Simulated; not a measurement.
**RbCaH3: quadrupole couplings from first principles**

```xyz
5
Lattice="4.5470 0.0000 0.0000 0.0000 4.5470 0.0000 0.0000 0.0000 4.5470" Properties=species:S:1:pos:R:3 pbc="T T T"
Rb    0.0000    0.0000    0.0000
Ca    2.2735    2.2735    2.2735
H     0.0000    2.2735    2.2735
H     2.2735    0.0000    2.2735
H     2.2735    2.2735    0.0000
```

Atom numbers follow the list: Rb1, Ca2, H3, H4, H5.

The cell is COD entry 1538967, as deposited and not checked against the literature; nothing was relaxed.

Methods: DFT, PBE, all-electron PAW with datasets made for the crystal, scalar-relativistic; DFT, PBE, PAW with the program's default frozen-core files, scalar-relativistic.

For the crystal-made all-electron datasets (AE datasets): a Γ-centred 5×5×5 k mesh, Fermi–Dirac smearing of 0.02 eV, cutoff 220 eV (chosen by the program for this cell), no spin polarisation. PAW takes a cutoff of 420 eV at this cell. The runs share mesh, smearing and spin set-up.

Spin–orbit coupling is left out, which moves gradients at and beside heavy atoms by some per cent and at worst by a factor of two.

Vzz is the principal value of largest size of the traceless field-gradient tensor, in 10²¹ V/m², and η = (Vxx − Vyy)/Vzz with |Vzz| ≥ |Vyy| ≥ |Vxx|.

Problem. Give the field gradient at each independent site.

Solution. 
```json
{"site": "Rb1", "site symmetry": "m-3m", "Vzz (η), AE datasets": "0 (under 0.004)", "Vzz (η), PAW": "0 (under 0.004)"}
{"site": "Ca2", "site symmetry": "m-3m", "Vzz (η), AE datasets": "0 (under 0.004)", "Vzz (η), PAW": "0 (under 0.004)"}
{"site": "H3", "site symmetry": "4/mm.m", "Vzz (η), AE datasets": "0.39 (η = 0.00)", "Vzz (η), PAW": "0.39 (η = 0.00)"}
```

Of two timed runs behind this (inputs of 5 atoms), the shorter took 5.6 s of wall time and the longer 11 s, on 2 threads (processor not recorded). The program was a development build.
